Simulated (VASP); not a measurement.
HgS:

```xyz
2
Lattice="0.0000 2.9259 2.9259 2.9259 0.0000 2.9259 2.9259 2.9259 0.0000" Properties=species:S:1:pos:R:3 pbc="T T T"
Hg    0.0000    0.0000    0.0000
S     4.3888    4.3888    4.3888
```

Measurements of this composition are mostly on another form, of space group No. 152.

- Program: VASP 6.6.1
- Task: relaxation of cell and atoms
- Functional: PBE
- Potentials or basis: VASP PAW PBE potentials, release 64 (Hg, S)
- Cutoff: 580 eV
- k mesh: 8 × 8 × 8
- Occupations: fermi-dirac, width 0.05 eV
- Spin: no spin polarisation

At the start: pressure 4.6 GPa; volume 25.05 Å³/atom.

Task: Where does the relaxation end?

Result: Over 3 steps the energy falls by 26.3 meV/atom and the volume is 27.01 Å³/atom (+7.8 %); space group F-43m (No. 216, to 0.05 Å).

Step by step:
| step | energy change (eV) | largest force (eV/Å) | pressure (GPa) | volume (Å³) |
| --- | --- | --- | --- | --- |
| 1 | 0.0000 | 0.0000 | 4.61 | 50.09 |
| 2 | -0.0466 | 0.0000 | -1.27 | 55.50 |
| 3 | -0.0525 | 0.0000 | 0.01 | 54.02 |

Final structure:
```
Hg S
1.0
     0.00000    3.00033    3.00033
     3.00033    0.00000    3.00033
     3.00033    3.00033    0.00000
Hg S
1 1
Direct
  0.00000 0.00000 0.00000
  0.75000 0.75000 0.75000
```

Cost: the PBE cell relaxation behind this (2 atoms in its input) took 1.8 min of wall time on one MPI rank of AMD EPYC 7R43 (Zen 3). Launch command: `mpirun -np 1 vasp_std > vasp.out`. The host was shared with other jobs.
